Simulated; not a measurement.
Sensitivity of the gradients in Na6S2ClO8F to the input

Cell: a COD entry, atoms as given.

Space group Fm-3m (No. 225); a = 10.0710 Å.

| site | Wyckoff | site symmetry | x | y | z |
| --- | --- | --- | --- | --- | --- |
| Na | 24e | 4m.m | 0.2232 | 0.5000 | 0.5000 |
| S | 8c | -43m | 0.2500 | 0.2500 | 0.2500 |
| Cl | 4b | m-3m | 0.5000 | 0.5000 | 0.5000 |
| O | 32f | .3m | 0.1655 | 0.1655 | 0.1655 |
| F | 4a | m-3m | 0.0000 | 0.0000 | 0.0000 |

One atom of each set is listed; the run and its k-mesh use a cell of 18 atoms with edges of 7.12, 7.12, 7.12 Å.

Reference run. Method: Kohn–Sham DFT, PBE, plane waves and PAW, scalar-relativistic, 420 eV cutoff, Γ-centred 4×4×4 k-points, Fermi–Dirac smearing 0.02 eV.

Problem. The input is changed as follows: `hamiltonian.xc`: pbe → lda. What happens to V_zz (10²¹ V/m²) and η?

Solution. 

| site | V_zz reference | η reference | V_zz changed | η changed |
| --- | --- | --- | --- | --- |
| Na | -0.18 | 0.00 | -0.13 | 0.00 |
| O | 12.74 | 0.00 | 12.43 | 0.00 |

The largest change of V_zz is on O, from 12.74 to 12.43. In per cent, |V_zz| changes by -2 on O (all sites that start above 0.5). Sites without a gradient aren't listed. SCF iterations: 7 and 8.

On the reference run: The largest force is 1.2 eV/Å, so the atoms aren't at the calculated equilibrium and relaxing them would move these values.

Two timed runs behind this (inputs of 18 atoms) took 15 s of wall time each, on one thread of Arm Neoverse V2. Launch command: `dft run input.yaml --threads 1 --pin off --max-ram 2560MiB --backend cpu --events-out ev --progress --plain --runs-dir out`. The hosts were shared, and the program was a development build.
